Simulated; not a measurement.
CaF₂, one cell by several methods

```xyz
3
Lattice="0.0000 2.7313 2.7859 2.7313 0.0000 2.7859 2.7313 2.7313 0.0000" Properties=species:S:1:pos:R:3 pbc="T T T"
Ca    0.0000    0.0000    0.0000
F     1.3656    1.3656    1.3929
F     4.0969    4.0969    4.1788
```

Atoms are numbered in the order listed.

The conventional cell has a = 3.863 Å, b = 3.863 Å, c = 5.572 Å, α = 90.00°, β = 90.00°, γ = 90.00°. Around Ca (atom 1) lie 8 F at 2.38 Å. Around F (atom 2) lie 4 Ca at 2.38 Å and 4 F at 2.73 Å.

The geometry is COD entry 5000222, unchecked; take it as a test cell. The listed cell was then made from it by scaling, straining or moving an atom.

Levels of theory: DFT, LDA, PAW with the program's default frozen-core files, scalar-relativistic; DFT, LDA, all-electron LAPW, scalar-relativistic.

For PAW: a Γ-centred 10×10×10 k mesh, Fermi–Dirac smearing of 0.03 eV, cutoff 420 eV, no spin polarisation; the PAW files were made with PBE, and the program remakes their frozen cores for this functional. LAPW targets a basis error of 0.5 meV/atom. The runs share mesh, smearing and spin set-up. Plane-wave (PAW) pressures include the program's estimate of the Pulay term.

Stress and pressure are positive in compression.

PAW results:

```
       quantity    PAW
 pressure (GPa)  -7.80
stress xx (GPa)  -7.04
stress zz (GPa)  -9.32
  band gap (eV)  6.763
```

Question: What does full-potential LAPW give for the same quantities?

Answer: 
```
       quantity   LAPW
 pressure (GPa)  -7.79
stress xx (GPa)  -7.03
stress zz (GPa)  -9.30
  band gap (eV)  6.751
```

Of two timed runs behind this (inputs of 3 atoms), the shorter took 4.4 s of wall time and the longer 30 s, on one thread of Arm Neoverse V1. Launch command: `dft run input.yaml --threads 1 --pin off --max-ram 4096MiB --backend cpu --events-out ev --progress --plain --runs-dir out`. The hosts were shared, so the times are rough. The program was a development build.
